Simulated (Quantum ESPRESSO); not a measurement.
The system is Ti3AlC.

```xyz
5
Lattice="4.1699 0.0000 0.0000 0.0000 4.1699 0.0000 0.0000 0.0000 4.1699" Properties=species:S:1:pos:R:3 pbc="T T T"
Ti    0.0000    2.0850    2.0850
Ti    2.0850    0.0000    2.0850
Ti    2.0850    2.0850    0.0000
Al    0.0000    0.0000    0.0000
C     2.0850    2.0850    2.0850
```

The cell comes from a database or a generator and needn't be the stable form of this composition.

* Program: Quantum ESPRESSO 7.5
* Task: single point
* Functional: PBE
* Potentials or basis: SSSP 1.3 efficiency PBE
* Cutoff: 748 eV
* Density cutoff: 5987 eV
* k mesh: 7 × 7 × 7
* Occupations: fermi-dirac, width 0.05 eV
* Spin: no spin polarisation

On this cell: pressure 1.0 GPa; largest force zero by symmetry; band gap on the k mesh none (metal or under the smearing width).

The same run follows on a disturbed copy (atoms moved at random, drawn with an rms of 0.05 Å):

```
Ti Al C
1.0
     4.16994    0.00000    0.00000
     0.00000    4.16994    0.00000
     0.00000    0.00000    4.16994
Ti Al C
3 1 1
Direct
  0.00089 0.49444 0.49544
  0.49779 0.99429 0.49271
  0.50207 0.51157 0.99562
  0.01229 0.99319 0.98895
  0.49832 0.50353 0.50411
```

Q: What does the disturbed cell give?

A: The energy (extrapolated to zero smearing) moves by +12.1 meV/atom; pressure 1.3 GPa; largest force 0.983 eV/Å; band gap on the k mesh none (metal or under the smearing width).

Forces in eV/Å, atoms in the order of the input:
```
Ti  -0.176  0.236 -0.105
Ti   0.208  0.855  0.030
Ti  -0.001 -0.618  0.507
Al  -0.306  0.222  0.206
C    0.275 -0.695 -0.638
```

Stress tensor (GPa, compression positive):
```
 1.20 -0.10  0.02
-0.10  1.39  0.02
 0.02  0.02  1.29
```

Of two timed runs behind this (PBE single point; inputs of 5 atoms), the shorter took 58 s of wall time and the longer 6.6 min, on one thread of Arm Neoverse V2. Launch command of the longer: `OMP_NUM_THREADS=1 pw.x -in pw.in > pw.out`. The hosts were shared with other jobs.
